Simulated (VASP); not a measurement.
# RbCl in VASP 6.6.1, single-point calculation

INCAR

```
NELM = 71
LWAVE = .FALSE.
LREAL = .FALSE.
IBRION = -1
ENCUT = 520
ISIF = 2
NSW = 0
ISMEAR = -1
LCHARG = .FALSE.
SIGMA = 0.02
NBANDS = 15
PREC = Accurate
GGA = PE
LASPH = .TRUE.
ICHARG = 1
EDIFF = 1E-7
```

KPOINTS

```
KPOINTS created by Atomic Simulation Environment
0
Gamma
6 6 6
0 0 0
```

POSCAR

```
Rb Cl
 1.0000000000000000
     0.0000000000000000    3.2168024021999999    3.3057264434999998
     3.2168024021999999    0.0000000000000000    3.3057264434999998
     3.2168024021999999    3.2168024021999999    0.0000000000000000
 Rb  Cl
   1   1
Cartesian
  0.0000000000000000  0.0000000000000000  0.0000000000000000
  3.2168024021999999  3.2168024021999999  3.3057264434999998
```

The recommended PBE PAW datasets give the neutral cell 16 valence electrons.

Command

```
mpirun -np 1 vasp_std
```

**Question.** Predict the outcome of this run.

**Answer.** It converged. Results: gap between bands v and c on the k mesh 5.11 eV; least direct gap on the k mesh 5.11 eV; pressure 1.7 GPa. Band v is the last that the valence electrons fill when counted band by band, and c is the next.

OSZICAR

```
N       E                     dE             d eps       ncg     rms          rms(c)
DAV:   1     0.817076672356E+02    0.81708E+02   -0.69788E+03   900   0.938E+02
DAV:   2    -0.152046745171E+01   -0.83228E+02   -0.76399E+02  1286   0.169E+02
DAV:   3    -0.683717028081E+01   -0.53167E+01   -0.52959E+01  1166   0.442E+01
DAV:   4    -0.698827527570E+01   -0.15110E+00   -0.15107E+00  1378   0.707E+00
DAV:   5    -0.698908410747E+01   -0.80883E-03   -0.80881E-03  1201   0.541E-01    0.340E+00
DAV:   6    -0.664292925871E+01    0.34615E+00   -0.48225E-01  1117   0.349E+00    0.262E+00
DAV:   7    -0.662239838444E+01    0.20531E-01   -0.12038E-01  1222   0.188E+00    0.151E+00
DAV:   8    -0.663589768223E+01   -0.13499E-01   -0.15547E-02  1084   0.787E-01    0.155E-01
DAV:   9    -0.663695762808E+01   -0.10599E-02   -0.12819E-03  1187   0.197E-01    0.101E-01
DAV:  10    -0.663754568203E+01   -0.58805E-03   -0.53831E-04   956   0.143E-01    0.151E-02
DAV:  11    -0.663756033710E+01   -0.14655E-04   -0.20774E-05  1202   0.294E-02    0.754E-03
DAV:  12    -0.663756757901E+01   -0.72419E-05   -0.11639E-05   970   0.220E-02    0.224E-03
DAV:  13    -0.663756767770E+01   -0.98695E-07   -0.17436E-07  1203   0.278E-03
   1 F= -.66375677E+01 E0= -.66375677E+01  d E =-.164879E-10
```

One setting is odd (density file missing or never updated), but here it hardly changes the result.

On sound settings PBE gives a gap of 5.11 eV on its mesh and a pressure of 1.7 GPa for the intended cell. This run's energy (σ→0) differs from it by 0 meV an atom.

Time and hardware: the VASP run behind this (2 atoms in its input) took 34 s of wall time on one MPI rank of Intel Xeon Platinum 8488C. The host was shared with other jobs.
